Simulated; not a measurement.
# AlN: the gap under strain

AlN, P6_3mc, a = 3.130 Å, c = 5.018 Å. The program: PBE, PAW, 420 eV, Γ-centred 12×12×6 mesh on 4 atoms, Gaussian smearing 0.02 eV; no spin polarisation. Series: biaxial strain in the a-b plane, c and atoms relaxed; x is the strain in per cent. The gap is sought over the whole zone.

```tsv
x (%)	gap y (eV)
-4.5	?
-3.0	4.410
-1.5	4.333
0.0	4.034
1.5	3.735
3.0	3.445
4.5	3.168
```

Task: Fit y = E0 + c1 x + c2 x² to the other rows, give the deformation potential for this strain, and predict the missing gap.

Result: Least squares on the rows shown. y = 4.0311 − 0.16325 x − 0.0076508 x². The deformation potential is 100 c1 = -16.32 eV per unit strain. The two rows next to zero alone give -19.93 eV per unit strain, the better figure for small strains. With a term in x³ added, the coefficient of x becomes -0.1952, 20 % more, which shows how far this figure hangs on the form. At x = -4.5 the fit asked for gives 4.611 eV. The run gave 4.438 eV, so the fit is 0.173 eV too high, 14 % of the span of the series, against an rms of 0.041 eV on the fitted rows. The row lies outside the fitted range. With a term in x³ added, a fit to the same known rows predicts 4.330 eV, a smaller miss on the other side. Also, the valence top alone changes its slope among the fitted rows, as when another band takes over that edge, which can bend the series.

Semilocal functionals give gaps under the measured ones; changes of the gap mostly carry over better.

Cost: 7 runs of about 3.4 core-minutes in all, on Arm Neoverse V1 (shared hosts).